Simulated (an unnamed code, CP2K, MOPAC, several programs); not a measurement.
Energy against volume for BaSrO2 (P4/mmm) from a database of computed structures, at fixed shape and fractional coordinates, computed by several methods (PBE and r2SCAN, where shown, with plane waves in the unnamed code); the cell shown is that of r2SCAN. With free coordinates or axes held, a curve is too stiff, and on another method's shape its minimum isn't the method's own volume. It is tetragonal, P4/mmm (No. 123); conventional cell a = 3.800 Å, c = 5.368 Å, 19.38 Å³ an atom. Ba has 6 O at 2.68–2.69 Å; Sr has 6 O at 2.68–2.69 Å; O has 2 Ba at 2.68 Å and 4 Sr at 2.69 Å; O has 2 Sr at 2.68 Å and 4 Ba at 2.69 Å. (Simulation; spin polarisation is off.) Energies count from each curve's lowest point; fits are third-order Birch-Murnaghan.

```xyz
4
Lattice="3.7996 0.0000 0.0000 0.0000 3.7996 0.0000 0.0000 0.0000 5.3684" Properties=species:S:1:pos:R:3 pbc="T T T"
Ba    1.8998    1.8998    2.6842
Sr    0.0000    0.0000    0.0000
O     1.8998    1.8998    0.0000
O     0.0000    0.0000    2.6842
```

PM7 (MOPAC), on the shape of the cell shown, as a cluster of 72 atoms at the zone centre:
```tsv
V (Å³/atom)	E (meV/atom)
17.051	54.47
18.213	16.21
19.376	0.00
20.538	32.58
21.701	106.50
```
The points scatter about a smooth fit, so no fit is quoted.

light PBE (260 eV, its own mesh), on the shape of the cell shown:
```
V (Å³/atom)  E (meV/atom)
     17.826         53.56
     18.601         11.62
     19.376          2.20
     20.151          0.00
     20.926          5.32
     21.701         28.34
```
The points scatter about a smooth fit, as a low cutoff and a light mesh can make them, so no fit is quoted.

PBE/SZV (CP2K), on the shape of the cell shown:
```tsv
V (Å³/atom)	E (meV/atom)
17.051	805.12
18.213	500.81
19.376	278.20
20.538	115.91
21.701	0.00
```
This method gives a far smaller gap than DFT in a full basis, or none.
The lowest point is an end point, so the minimum isn't bracketed.

**Question.** r2SCAN, on the shape of its own relaxed cell, gives

| V (Å³/atom) | E (meV/atom) |
| --- | --- |
| 18.213 | 20.23 |
| 18.794 | 4.79 |
| 19.376 | 0.00 |
| 19.957 | 4.25 |
| 20.538 | 16.16 |

What equilibrium volume and bulk modulus follow?

**Answer.** V₀ = 19.38 Å³ an atom and B₀ = 83 GPa.

PBE/DZVP (CP2K), on the shape of the cell shown:
```tsv
V (Å³/atom)	E (meV/atom)
17.051	154.19
18.213	53.18
19.376	7.16
20.538	0.00
21.701	21.59
```
V₀ = 20.19 Å³ an atom and B₀ = 74 GPa.

The runs are scalar-relativistic, without spin-orbit coupling.

Wall times, where recorded: PBE single point in the unnamed code (6 runs, 4 atoms), 0.61 to 0.92 s each on 2 threads; r2SCAN single point in the unnamed code (5 runs, 4 atoms), 4.5 to 4.9 s each on 2 threads. They ran on Arm Neoverse V1. Each time covers all that its run computed. The hosts were shared with other jobs. The unnamed code was a development build.
